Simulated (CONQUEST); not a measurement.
ZnO (zincite):

```
Zn O
1.0
     3.24931    0.00000    0.00000
     0.00000    5.20571    0.00000
     0.00000    0.00000    5.62797
Zn O
4 4
Direct
  0.00653 0.99235 0.33478
  0.50653 0.99235 0.83478
  0.49192 0.51416 0.15967
  0.99192 0.51416 0.65967
  0.01070 0.88788 0.66585
  0.51070 0.88788 0.16585
  0.49482 0.38486 0.84030
  0.99482 0.38486 0.34031
```

The cell isn't the ideal one: atoms moved at random, drawn with an rms of 0.05 Å.

Base run:

| Item | Value |
| --- | --- |
| Program | CONQUEST 1.3 |
| Functional | PBE |
| Potentials or basis | PseudoDojo NC PBE, DZP, multi-site functions of range 5 bohr, grid cutoff 150 Ha |
| k mesh | 8 × 5 × 5 |
| Occupations | fermi-dirac, width 0.05 eV |
| Spin | no spin polarisation |

Its results: band gap on the k mesh 1.36 eV; pressure 10.3 GPa; largest force 1.133 eV/Å.

Task: The run is repeated on the same cell with these changes: potentials or basis from PseudoDojo NC PBE, DZP, multi-site functions of range 5 bohr, grid cutoff 150 Ha to PseudoDojo NC PBE, SZ, grid cutoff 150 Ha. What comes out?

Result: Band gap on the k mesh none (metal or under the smearing width); pressure 24.3 GPa; largest force 1.423 eV/Å.

Caveats: the basis of atomic orbitals isn't converged, which shifts pressures, moduli and gaps; multi-site functions contract the basis, which raises the energy a little and makes forces and stress less exact (some runs); an odd mesh through Γ misses points on the zone boundary, where band edges often lie (some runs); the atomic basis is small (some runs).

Of two timed runs behind this (PBE single point), the shorter took 44 s of wall time and the longer 73 s, on one thread of Intel Xeon 6975P-C (Granite Rapids) or Intel Xeon Platinum 8375C (Ice Lake). Launch command of the longer: `Conquest`. The hosts were shared with other jobs, which can slow a run.
